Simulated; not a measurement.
BeSe:

```
Se Be
1.0
     0.00000    2.53500    2.53500
     2.53500    0.00000    2.53500
     2.53500    2.53500    0.00000
Se Be
1 1
Direct
  0.75000 0.75000 0.75000
  0.00000 0.00000 0.00000
```

Program: an electronic-structure code. Alike in all runs: task band structure; potentials or basis built-in PAW; no spin polarisation; cell as given; k mesh 5 × 5 × 5; smearing fermi-dirac 0.05 eV; the mesh is coarse, so values aren't converged.

Question: Order these runs on this cell by their band gap on the k mesh, lowest first.
A. level r2SCAN0; cutoff (eV) 500
B. level r2SCANh; cutoff (eV) 500
C. level HSEsol; cutoff (eV) 420

Answer: C (3.55 eV), B (3.81 eV), A (4.63 eV).

Caveats: all runs use coarse meshes; the k mesh misses the band edges, so the gap on the mesh is wider than the one along the path.

Time and hardware: 3 timed runs behind this needed 22 s to 2.4 min of wall time each, on 2 threads of AMD EPYC 7R13 (Zen 3) or Arm Neoverse V1, plus one NVIDIA H100 GPU for one of the runs. Shared hosts; development build.
